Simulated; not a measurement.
# Ag (P6_3/mmc): notebook

The runs below take Ag through single point, equation of state, with LDA.

Everything below comes from runs of the program. Logs are shortened: lines on timing, memory, paths and dates and some standing lists are left out, and cuts for length are marked.

## (1) The structure

Symmetry: P6_3/mmc, No. 194, hexagonal system. The conventional cell has a = 2.930 Å, b = 2.930 Å, c = 4.790 Å, α = 90.00°, β = 90.00°, γ = 120.00°. Around Ag (site symmetry -6m2) lie 12 Ag at 2.93 Å.

This isn't the form of Ag at room conditions, which is fcc.

## (2) Single point, LDA, 16.74 Å³/atom (volume scaled by 0.94)

File input.yaml:

```yaml
crystal:
  lattice:
    - [2.8701872985, 0.0, 0.0]
    - [-1.4350936493, 2.4856551142, 0.0]
    - [0.0, 0.0, 4.6922174607]
  atoms:
    - { symbol: Ag, position: [0.6666666667, 0.3333333333, 0.75] }
    - { symbol: Ag, position: [0.3333333333, 0.6666666667, 0.25] }
hamiltonian:
  xc: lda
  pseudopotentials: { kind: paw }
kpoints:
  mp_grid: { grid: [10, 10, 6] }
scf:
  occupations: { method: fermi_dirac, width: 0.05 }
output:
  forces: true
  stress: true
  eigenvalues: true
```

Potentials or basis: built-in PAW.

Run with:

```console
> dft run input.yaml --threads 2 --pin off --max-ram 5632MiB --backend cpu --events-out ev --progress --plain --runs-dir out
```

Output:

```text
Warning: RAYON_NUM_THREADS=2 ignored (pool sized by the plan → 2); use --threads N
Engine: dft, x86_64-unknown-linux-gnu
Pseudopotentials: kind: paw
Pseudopotential: Ag, paw, valence charge 19, recommended cutoff 420 eV (normal), Ag.paw
Functional definition: SPW92
  exchange = slater_x
  correlation = pw_c
Crystal: 2 atoms, lattice volume = 33.476 Å³
Basis set: ecut = 420 eV, 663 PW (Γ)
Bands: 23, of which v1, the nominal top of the filled ones, is band 19 counted from 1 (18 counted from 0)
Symmetry: 24 space group operations
Space group: P63/mmc (ITA 194), of the structure as read, at distance tolerance 3.2e-5 Å
k-points: 56 of 600
Non-local potential: Ag, projectors of the file, l = 0: 3, l = 1: 2, l = 2: 2, l = 3: 1
PAW form: soft (Blöchl's): semilocal exchange-correlation on the pseudo side does not see the compensation charge
PAW frozen core: Ag, regenerated for the run's functional, and the local potential with it (the file was generated under x = pbe(κ = 0.804, μ = 0.2195149727645171), c = pbe(β = 0.06672455060314922))
PAW one-centre angular grid: Ag, 590 points (default); XC on 64 Gauss nodes
Initial density: superposition of atomic densities (neutral atoms: chi_scale 0, normalization atom), corrected by the library's trained network
Initial wavefunctions: pseudopotential atomic-orbital guess
Functional: x = slater, c = lda
SCF iter   1: F=—  HF=-14916.272584 eV  |F-HF|=—  |Δ(HF+E_count)|=         —  Δρ=1.35e-2  dr2=5.04e-2  ethr=1.77e-3  ⟨swp⟩=4.7  Hψ=4811  notcnv=0
preconditioner: auto → none  [insulator: Δε(μ)=0.240 eV  Ē_g=11.317 eV  σ=0.050 eV  W_gap=0.75  n_scr=10 (ndim 8)  ℏωp=30.1 eV  f_vac=0.000  D(μ)=0.73/eV (n_scr^D=2)  ε∞_Penn≈8.1]
SCF iter   2: F=—  HF=-14916.257960 eV  |F-HF|=—  |Δ(HF+E_count)|=   1.46e-2  Δρ=3.34e-3  dr2=7.65e-4  ethr=1.33e-4  ⟨swp⟩=2.3  Hψ=2585  notcnv=0  defer=8
SCF iter   3: F=—  HF=-14916.257729 eV  |F-HF|=—  |Δ(HF+E_count)|=   2.30e-4  Δρ=1.48e-3  dr2=1.62e-4  ethr=2.01e-6  ⟨swp⟩=2.4  Hψ=2364  notcnv=0  defer=8
SCF iter   4: F=—  HF=-14916.257700 eV  |F-HF|=—  |Δ(HF+E_count)|=   2.91e-5  Δρ=6.21e-4  dr2=2.97e-5  ethr=4.26e-7  ⟨swp⟩=1.0  Hψ=1280  notcnv=0  defer=8
SCF iter   5: F=—  HF=-14916.257697 eV  |F-HF|=—  |Δ(HF+E_count)|=   3.64e-6  Δρ=1.29e-4  dr2=1.34e-6  ethr=7.82e-8  ⟨swp⟩=1.1  Hψ=1283  notcnv=0  defer=8
SCF iter   6: F=-14916.257696 eV  HF=-14916.257696 eV  |F-HF|=4.39e-9  |Δ(HF+E_count)|=   3.41e-7  Δρ=1.25e-5  dr2=1.23e-8  ethr=2.63e-10  ⟨swp⟩=4.6  Hψ=4922  notcnv=0
SCF 1 converged in 6 iterations: F = -14916.257696 eV  dr2 = 1.23e-8
SCF converged after 6 iterations
Free energy (F): -14916.257696 eV
Harris-Foulkes:  -14916.257696 eV  (|F-HF|=4.39e-9)
Internal energy: -14916.251739 eV  (E = F + TS)
E sigma→0 (E₀):  -14916.254718 eV
Entropy (-TS):   -0.005957 eV (-2.979 meV/atom)
Fermi energy:    17.355339 eV
--- Per-component energies (eV) ---
  E_band       = -465.885295
  E_kinetic    = 1055.381973
  E_local      = -4338.703056  (includes V_loc(G=0)·N_el)
  E_nonlocal   = 172.786230
  E_hartree    = 1970.241814
  E_xc         = -367.767966
  E_vxc        = -469.739551  (∫ρ·V_xc dr)
  E_paw        = -7540.401771  (= ΣΔE_a)
  E_vpaw       = -826.098859  (= ΣTr[D̂ρ^β])
  E_aug_tail   = 0.000532  (compensation charges beyond the density's cutoff)
  E_ewald      = -5869.239111
  E_core_change = 1.449615  (= ΣΔE_core)
  E_smearing   = -0.005957  (= −TS)
  E_closure    = 0.000000  (closes the sum)
  Σ components = -14916.257696   (vs F -14916.257696, Δ=0.00e0)
--- Forces (eV/Å), atoms counted from 1 ---
  atom   1  Ag     0.00000000    -0.00000000     0.00000000
  atom   2  Ag    -0.00000000     0.00000000     0.00000000
  max |Σ_I F_I| component: 2.31e-18 eV/Å
--- Stress (GPa, compression-positive) ---
       -4.702340      -0.000000       0.000000
       -0.000000      -4.702340       0.000000
        0.000000       0.000000      -5.329041
  P = ⅓ Tr σ = -4.9112 GPa (-49.112 kbar)
--- Band table (eV; the first three rows and the last of 56) ---
  k-point 0: bands = ["-74.4051", "-74.3864", "-38.0352", "-37.8802", "-37.8802", "-37.8573", "-37.8534", "-37.8534", "9.3715", "10.8656", "12.5492", "12.6555", "12.6555", "12.9060", "12.9060", "13.2779", "13.2779", "14.3419", "14.3419", "16.8647", "20.9961", "33.0107", "34.8491"]
  k-point 1: bands = ["-74.4039", "-74.3876", "-38.0234", "-37.8784", "-37.8784", "-37.8693", "-37.8552", "-37.8552", "9.5909", "10.9077", "12.5044", "12.6018", "12.6018", "12.8469", "12.8469", "13.4232", "13.4232", "14.3183", "14.3183", "15.7000", "22.5295", "32.7171", "34.4999"]
  k-point 2: bands = ["-74.4004", "-74.3911", "-37.9911", "-37.9021", "-37.8735", "-37.8735", "-37.8601", "-37.8601", "10.1846", "10.9764", "12.4504", "12.5549", "12.5549", "12.7151", "12.7151", "13.7189", "13.7189", "13.9572", "14.2190", "14.2190", "25.3982", "31.4845", "33.3979"]
  k-point 55: bands = ["-74.3818", "-74.3818", "-38.0015", "-38.0015", "-37.9566", "-37.9566", "-37.8928", "-37.8928", "11.6355", "11.6355", "12.1754", "12.1754", "12.7171", "12.7171", "13.3430", "13.3430", "14.4160", "14.4160", "20.5268", "20.5268", "23.5708", "23.5708", "23.9033"]
```

Run time: 2.3 s. Hardware: 2 threads of Intel Xeon at 2.50GHz (Skylake/Cascade Lake), shared host; peak memory 0.33 GiB.

What came out:

* Free energy: -14916.2577 eV
* Pressure: -4.9 GPa
* Band gap on the k mesh: none (metal or under the smearing width)

Caveat: the PAW data sets come from PBE, with cores solved anew for the run's functional, which leaves a small shift of forces and pressure.

## (3) Single point, LDA, 17.09 Å³/atom (volume scaled by 0.96)

input.yaml: that of step 2 with these lines changed.

```diff
@@ -2,5 +2,5 @@
   lattice:
-    - [2.8701872985, 0.0, 0.0]
-    - [-1.4350936493, 2.4856551142, 0.0]
-    - [0.0, 0.0, 4.6922174607]
+    - [2.8904005511, 0.0, 0.0]
+    - [-1.4452002756, 2.5031603044, 0.0]
+    - [0.0, 0.0, 4.7252623344]
   atoms:
```

Potentials or basis: built-in PAW.

Run with:

```console
> dft run input.yaml --threads 2 --pin off --max-ram 5632MiB --backend cpu --events-out ev --progress --plain --runs-dir out
```

Wall time 2.5 s (2 threads of Intel Xeon at 2.50GHz (Skylake/Cascade Lake), shared host); peak memory 0.33 GiB.

The run converged. Its results:

| Item | Value |
| --- | --- |
| Free energy | -14916.2310 eV |
| Pressure | -7.1 GPa |
| Band gap on the k mesh | none (metal or under the smearing width) |

Caveat: the PAW data sets come from PBE, with cores solved anew for the run's functional, which leaves a small shift of forces and pressure.

## (4) Single point, LDA, 17.45 Å³/atom (volume scaled by 0.98)

input.yaml: that of step 3 with these lines changed.

```diff
@@ -2,5 +2,5 @@
   lattice:
-    - [2.8904005511, 0.0, 0.0]
-    - [-1.4452002756, 2.5031603044, 0.0]
-    - [0.0, 0.0, 4.7252623344]
+    - [2.910334978, 0.0, 0.0]
+    - [-1.455167489, 2.5204240244, 0.0]
+    - [0.0, 0.0, 4.7578513803]
   atoms:
```

Run with:

```console
> dft run input.yaml --threads 2 --pin off --max-ram 5632MiB --backend cpu --events-out ev --progress --plain --runs-dir out
```

Wall time 2.4 s (2 threads of Intel Xeon at 2.50GHz (Skylake/Cascade Lake), shared host); peak memory 0.33 GiB.

Results (log left out):

| Item | Value |
| --- | --- |
| Free energy | -14916.1955 eV |
| Pressure | -8.9 GPa |
| Band gap on the k mesh | none (metal or under the smearing width) |

Caveat: the PAW data sets come from PBE, with cores solved anew for the run's functional, which leaves a small shift of forces and pressure.

## (5) Single point, LDA, 17.81 Å³/atom

input.yaml: that of step 4 with these lines changed.

```diff
@@ -2,5 +2,5 @@
   lattice:
-    - [2.910334978, 0.0, 0.0]
-    - [-1.455167489, 2.5204240244, 0.0]
-    - [0.0, 0.0, 4.7578513803]
+    - [2.93, 0.0, 0.0]
+    - [-1.465, 2.5374544331, 0.0]
+    - [0.0, 0.0, 4.79]
   atoms:
```

Run with:

```console
> dft run input.yaml --threads 2 --pin off --max-ram 5632MiB --backend cpu --events-out ev --progress --plain --runs-dir out
```

Wall time 3 s (2 threads of Intel Xeon at 2.50GHz (Skylake/Cascade Lake), shared host); peak memory 0.34 GiB.

Results (log left out):

* Free energy: -14916.1523 eV
* Pressure: -10.5 GPa
* Band gap on the k mesh: none (metal or under the smearing width)

Caveat: the PAW data sets come from PBE, with cores solved anew for the run's functional, which leaves a small shift of forces and pressure.

## (6) Single point, LDA, 18.16 Å³/atom (volume scaled by 1.02)

input.yaml: that of step 5 with these lines changed.

```diff
@@ -2,5 +2,5 @@
   lattice:
-    - [2.93, 0.0, 0.0]
-    - [-1.465, 2.5374544331, 0.0]
-    - [0.0, 0.0, 4.79]
+    - [2.949404539, 0.0, 0.0]
+    - [-1.4747022695, 2.5542592568, 0.0]
+    - [0.0, 0.0, 4.8217227788]
   atoms:
```

Potentials or basis: built-in PAW.

Run with:

```console
> dft run input.yaml --threads 2 --pin off --max-ram 5632MiB --backend cpu --events-out ev --progress --plain --runs-dir out
```

Wall time 2.8 s (2 threads of Intel Xeon at 2.50GHz (Skylake/Cascade Lake), shared host); peak memory 0.33 GiB.

It converged, with:

| Property | Result |
| --- | --- |
| Free energy | -14916.1027 eV |
| Pressure | -11.8 GPa |
| Band gap on the k mesh | none (metal or under the smearing width) |

Caveat: the PAW data sets come from PBE, with cores solved anew for the run's functional, which leaves a small shift of forces and pressure.

## (7) Single point, LDA, 18.52 Å³/atom (volume scaled by 1.04)

input.yaml: that of step 6 with these lines changed.

```diff
@@ -2,5 +2,5 @@
   lattice:
-    - [2.949404539, 0.0, 0.0]
-    - [-1.4747022695, 2.5542592568, 0.0]
-    - [0.0, 0.0, 4.8217227788]
+    - [2.9685570532, 0.0, 0.0]
+    - [-1.4842785266, 2.5708458207, 0.0]
+    - [0.0, 0.0, 4.8530335443]
   atoms:
@@ -19 +19,5 @@
   eigenvalues: true
+  write_density: true
+  write_potential: true
+  elf: true
+  volumetric_format: npy
```

Run with:

```console
> dft run input.yaml --threads 2 --pin off --max-ram 5632MiB --backend cpu --events-out ev --progress --plain --runs-dir out
```

It took 3.6 s on 2 threads of Intel Xeon at 2.50GHz (Skylake/Cascade Lake), shared host; peak memory 0.34 GiB.

The run converged. Its results:

```yaml
Free_energy: -14916.0474 eV
Pressure: -13.0 GPa
Band_gap_on_the_k_mesh: none (metal or under the smearing width)
```

Caveat: the PAW data sets come from PBE, with cores solved anew for the run's functional, which leaves a small shift of forces and pressure.

## (8) Single point, LDA, 18.87 Å³/atom (volume scaled by 1.06)

input.yaml: that of step 7 with these lines changed.

```diff
@@ -2,5 +2,5 @@
   lattice:
-    - [2.9685570532, 0.0, 0.0]
-    - [-1.4842785266, 2.5708458207, 0.0]
-    - [0.0, 0.0, 4.8530335443]
+    - [2.9874655697, 0.0, 0.0]
+    - [-1.4937327848, 2.5872210763, 0.0]
+    - [0.0, 0.0, 4.8839454194]
   atoms:
@@ -19,5 +19 @@
   eigenvalues: true
-  write_density: true
-  write_potential: true
-  elf: true
-  volumetric_format: npy
```

Run with:

```console
> dft run input.yaml --threads 2 --pin off --max-ram 5632MiB --backend cpu --events-out ev --progress --plain --runs-dir out
```

It took 3 s on 2 threads of Intel Xeon at 2.50GHz (Skylake/Cascade Lake), shared host; peak memory 0.34 GiB.

It converged, with:

```
Free energy            : -14915.9875 eV
Pressure               : -14.0 GPa
Band gap on the k mesh : none (metal or under the smearing width)
```

Caveat: the PAW data sets come from PBE, with cores solved anew for the run's functional, which leaves a small shift of forces and pressure.

## (9) Equation of state, LDA

Potentials or basis: built-in PAW.

No new run: the results of the series are fitted here.

Results:

- Equilibrium volume: 16.08 Å³/atom (rough: see the caveat)
- Bulk modulus at fixed shape and positions: 137 GPa (rough)

Energy against volume, from the lowest point:
```
volume (Å³/atom)  energy (meV/atom)
          16.738               0.00
          17.094              13.35
          17.450              31.12
          17.806              52.69
          18.162              77.52
          18.518             105.13
          18.875             135.11
```

Caveat: the minimum lies near or beyond the end of the volumes run; the cell was scaled at fixed shape and fractional positions, which overstates the stiffness of a crystal with free parameters, most of all of layers and chains.
